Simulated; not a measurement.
The system is HgS.

```
Hg S
1.0
     0.00000    2.92585    2.92585
     2.92585    0.00000    2.92585
     2.92585    2.92585    0.00000
Hg S
1 1
Direct
  0.00000 0.00000 0.00000
  0.75000 0.75000 0.75000
```

Measurements of this composition are mostly on another form, of space group No. 152.

| Item | Value |
| --- | --- |
| Program | unnamed code |
| Task | relaxation of cell and atoms |
| Functional | RPBE |
| Dispersion | D3(BJ) |
| Potentials or basis | all-electron LAPW, scalar-relativistic |
| Basis error allowed | 0.001 eV/atom |
| k mesh | 8 × 8 × 8 |
| Occupations | fermi-dirac, width 0.05 eV |
| Spin | no spin polarisation |

At the start: volume 25.05 Å³/atom.

Q: How do energy, volume and symmetry change on relaxing?

A: Over 4 steps the energy falls by 10.8 meV/atom and the volume is 23.90 Å³/atom (-4.6 %); space group F-43m (No. 216, to 0.05 Å).

The path:
| step | energy change (eV) | largest force (eV/Å) | volume (Å³) |
| --- | --- | --- | --- |
| 1 | 0.0000 | 0.0000 | 50.09 |
| 2 | -0.0216 | 0.0000 | 47.74 |
| 3 | -0.0216 | 0.0000 | 47.81 |
| 4 | -0.0216 | 0.0000 | 47.81 |

Final structure:
```
CELL_PARAMETERS angstrom
0.00000 2.88064 2.88064
2.88064 0.00000 2.88064
2.88064 2.88064 0.00000
ATOMIC_POSITIONS crystal
Hg 0.00000 0.00000 0.00000
S 0.75000 0.75000 0.75000
```

Timing: the RPBE+D3(BJ) cell relaxation behind this (2 atoms in its input) took 33 s of wall time on one thread of Arm Neoverse V2, with a peak memory of 0.31 GiB. Launch command: `dft run input.yaml --threads 1 --pin off --max-ram 3072MiB --backend cpu --events-out ev --progress --plain --runs-dir out`. The host was shared, so the time is rough. The program was a development build.
